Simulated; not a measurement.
**A sublattice moved along a line in RbScS$_{2}$**

These are results of an electronic-structure code, DFT PBE, scalar-relativistic, plane waves, PAW, not measurements. Settings: plane waves to 420 eV, k-mesh 9×9×9 (Γ-centred), Gaussian smearing 0.05 eV. No spin polarisation. Energies are free energies at this smearing, counted from the undisturbed cell; pressure is positive in compression.

The starting cell (as given, not relaxed at this level; it stands at 1.4 GPa):

```
Rb Sc S
1.0
     1.91495    1.10560    7.55200
    -1.91495    1.10560    7.55200
     0.00000   -2.21119    7.55200
Rb Sc S
1 1 2
Direct
  0.00000 0.00000 0.00000
  0.50000 0.50000 0.50000
  0.22811 0.22811 0.22811
  0.77189 0.77189 0.77189
```

Every S atom is moved by x along the Cartesian unit vector (-0.733, -0.423, -0.533); the cell and all other atoms stay fixed.

| x (Å) | ΔE (meV/cell) | force along x on the moved atoms (eV/Å) | pressure (GPa) | gap on the mesh (eV) |
| --- | --- | --- | --- | --- |
| -0.3000 | 358.1 | 2.78 | 3.4 | 1.72 |
| -0.1500 | 78.3 | 1.09 | 1.9 | 1.76 |
| 0.0000 | 0.0 | 0.00 | 1.4 | 1.76 |
| 0.2250 | 186.8 | -1.83 | 2.5 | 1.75 |

Time and hardware: 4 of the runs behind this (PBE single point; inputs of 4 atoms) took 5.2 to 20 s of wall time each, on one thread (processor not recorded). The program was a development build.
